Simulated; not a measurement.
# FeB (Cmcm): couplings from the magnetic force theorem

The geometry is a structure from the Materials Project, held fixed and not relaxed.

Functional, mesh and filling: LDA, 10×10×10 k mesh, Fermi–Dirac smearing of 0.05 eV. PAW means the program on its default frozen-core files. Site moments are integrated in spheres about the atoms.

The input and its command:

```yaml
crystal:
  lattice:
    - [1.45245122, -3.79189529, 0.0]
    - [1.45245122, 3.79189529, 0.0]
    - [0.0, 0.0, 2.92077102]
  atoms:
    - { symbol: Fe, position: [0.85423014, 0.14576986, 0.75], spin: 1.4 }
    - { symbol: Fe, position: [0.14576986, 0.85423014, 0.25], spin: 1.4 }
    - { symbol: B, position: [0.56660974, 0.43339026, 0.75] }
    - { symbol: B, position: [0.43339026, 0.56660974, 0.25] }
magnetization:
  spin_polarized: true
kpoints:
  mp_grid: { grid: [10, 10, 10] }
  band_path:
    path:
      - [0.0, 0.0, 0.0]
      - [-0.5, 0.5, 0.0]
      - [-0.2866800947, 0.7133199053, 0.0]
      - [0.2866800947, 0.2866800947, 0.0]
      - [0.0, 0.0, 0.0]
      - [0.0, 0.0, 0.5]
      - [0.2866800947, 0.2866800947, 0.5]
      - [-0.2866800947, 0.7133199053, 0.5]
      - [-0.5, 0.5, 0.5]
    npoints: 8
scf:
  occupations: { method: fermi_dirac, width: 0.05 }
  lower_state_search: "off"
hamiltonian:
  xc: lda
  pseudopotentials: { kind: paw }
output:
  eigenvalues: false
  eigenstates:
    nscf_kmesh: { grid: [10, 10, 10] }
    top_band: c37
    exchange_couplings: { magnetic: [{ species: Fe }] }
  write_density: true
  write_potential: true
  elf: true
  volumetric_format: npy
```

Command: `dft run input.yaml --threads 2 --pin off --max-ram 6144MiB --backend cpu --events-out ev --progress --plain --runs-dir out`

Site moments (μB): Fe1 1.38, Fe2 1.38, B3 -0.03, B4 -0.03. Cell moment 2.76 μB.

Couplings come from the force theorem (directions of the magnetic atoms constrained, all else relaxed) on a 10×10×10 mesh, with E = −Σ J e_i·e_j over ordered pairs of unit vectors, so positive J favours parallel moments.

| pair | count | J PAW (meV) |
| --- | --- | --- |
| Fe1–Fe at 2.60 Å | 4 | +6.70 |
| Fe1–Fe at 2.65 Å | 2 | +7.94 |
| Fe1–Fe at 2.90 Å | 2 | +13.00 |
| Fe1–Fe at 2.92 Å | 2 | +12.59 |
| Fe1–Fe at 3.93 Å | 4 | -2.87 |
| Fe1–Fe at 4.06 Å | 4 | -1.05 |
| Fe1–Fe at 4.12 Å | 4 | 0.00 |
| Fe1–Fe at 4.86 Å | 4 | -0.63 |
| Fe1–Fe at 4.88 Å | 4 | +0.06 |
| Fe1–Fe at 4.91 Å | 2 | -0.65 |
| Fe1–Fe at 5.00 Å | 8 | +0.69 |
| Fe1–Fe at 5.57 Å | 2 | +0.27 |
| Fe1–Fe at 5.70 Å | 4 | +1.03 |
| Fe1–Fe at 5.78 Å | 4 | +0.50 |
| Fe1–Fe at 5.81 Å | 2 | +1.28 |
| Fe1–Fe at 5.84 Å | 2 | +1.81 |

Task: What ordering temperature follows for classical moments?

Result: 719 K in mean field, and 515 K by Tyablikov's decoupling, from all shells, not only those listed. Mean field overestimates it as a rule, and the couplings show only that this order is stable against small turns, not that no other order lies lower.

The couplings come from one mesh, and their convergence in k wasn't tested.

The PAW files were made with PBE; the program remakes their cores once for the run's functional and then keeps them frozen. The runs typed with the search for lower states off end where their start leads. None of this fixes the real material's magnetic order: only patterns that fit the cell were computed, at zero temperature, with a functional that can overstate moments.

The run behind this (4 atoms in its input) took 8.8 min of wall time on 2 threads of Intel Xeon Platinum 8259CL (Skylake/Cascade Lake), with a peak memory of 1.2 GiB. The host was shared, and the program was a development build.
